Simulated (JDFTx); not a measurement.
The system is CSO.

```
S O C
1.0
     3.29399    1.90179    2.02352
    -3.29399    1.90179    2.02352
     0.00000   -3.80357    2.02352
S O C
1 1 1
Direct
  0.54100 0.54100 0.54100
  0.99149 0.99149 0.99149
  0.79770 0.79770 0.79770
```

The cell comes from a database or a generator and needn't be the stable form of this composition.

```yaml
Program: JDFTx 1.7.0 (patched build)
Task: single point
Functional: PBEsol
Potentials_or_basis: PseudoDojo-SR-PBEsol-0.4.1-standard with smoothed tails
Cutoff: 1143 eV
Density_cutoff: 9143 eV
k_mesh: 7 × 7 × 7
Occupations: fermi-dirac, width 0.05 eV
Spin: no spin polarisation
```

On this cell: pressure -0.7 GPa; largest force 1.052 eV/Å; band gap on the k mesh 4.90 eV, indirect (least direct gap 5.03 eV).

The same run follows on a disturbed copy (atoms moved at random, drawn with an rms of 0.05 Å):

```xyz
3
Lattice="3.2940 1.9018 2.0235 -3.2940 1.9018 2.0235 0.0000 -3.8036 2.0235" Properties=species:S:1:pos:R:3 pbc="T T T"
S    -0.0152    0.0030    3.2736
O    -0.0321   -0.0177    6.0385
C    -0.0124    0.0357    4.8713
```

Question: What does the disturbed cell give?

Answer: The energy moves by +10.7 meV/atom; pressure -2.2 GPa; largest force 1.518 eV/Å; band gap on the k mesh 4.66 eV, indirect (least direct gap 4.79 eV).

Forces in eV/Å, atoms in the order of the input:
```
S    0.043  0.184  1.506
O    0.066  0.224 -0.446
C   -0.109 -0.408 -1.060
```

Stress tensor (GPa, compression positive):
```
-0.07 -0.01  0.01
-0.01 -0.10 -0.05
 0.01 -0.05 -6.29
```

Caveats: an odd mesh through Γ misses points on the zone boundary, where band edges often lie; forces of over 1 eV/Å show positions far from the minimum, so gaps and moduli don't describe the material at rest (some runs).

Timing: of two timed runs behind this (PBEsol single point; inputs of 3 atoms), the shorter took 3.7 min of wall time and the longer 14 min, on one thread of Arm Neoverse V2. Launch command: `jdftx -c 1 -i CSO.in -o CSO.out`. The hosts were shared with other jobs, which can slow a run.
